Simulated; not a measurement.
# Sn2S3: field gradients at two levels of theory

Cell: a COD entry whose atoms were relaxed with PBE, the cell held.

Space group Pnma (No. 62); a = 8.8640, b = 3.7470, c = 14.0200 Å.

```
site  Wyckoff  site symmetry       x       y       z
 Sn1       4c            .m.  0.1663  0.2500  0.9478
 Sn5       4c            .m.  0.4902  0.7500  0.8303
  S9       4c            .m.  0.2891  0.2500  0.7857
 S13       4c            .m.  0.9806  0.7500  0.8919
 S17       4c            .m.  0.3426  0.7500  0.0059
```

One atom of each set is listed.

First run. All values are calculated (DFT, PBE, plane waves and PAW, scalar-relativistic, 420 eV cutoff, Γ-centred 4×9×3 k-points, Fermi–Dirac smearing 0.02 eV), not measured.

```tsv
site	V_zz (10²¹ V/m²)	η
Sn1	-2.77	0.73
Sn5	-12.22	0.73
S9	5.27	0.05
S13	-3.75	0.31
S17	-5.61	0.90
```

Second run. The same atoms and settings, except that the functional is PBEsol.

(1) Given the first result, estimate the second.

Results:

(1) 

| site | V_zz | η | change of V_zz |
| --- | --- | --- | --- |
| Sn1 | -2.74 | 0.74 | +0.03 |
| Sn5 | -11.83 | 0.74 | +0.39 |
| S9 | 5.18 | 0.07 | -0.09 |
| S13 | -3.72 | 0.32 | +0.03 |
| S17 | -5.49 | 0.91 | +0.12 |

The largest change of V_zz is on Sn5, from -12.22 to -11.83. In per cent, |V_zz| changes by -3 to -1 on Sn, -2 to -1 on S (all sites that start above 0.5).

Without spin–orbit coupling (the program notes it for Sn) the gradients can shift by some per cent, and by up to a factor of two, as the program warns.

Cost: of two timed runs behind this (inputs of 20 atoms), the shorter needed 43 s of wall time and the longer 2.9 min, on 4 threads of Arm Neoverse V1. Launch command: `dft run input.yaml --threads 4 --pin off --max-ram 8192MiB --backend cpu --events-out ev --progress --plain --runs-dir out`. The hosts were shared, so the times are rough. The program was a development build.
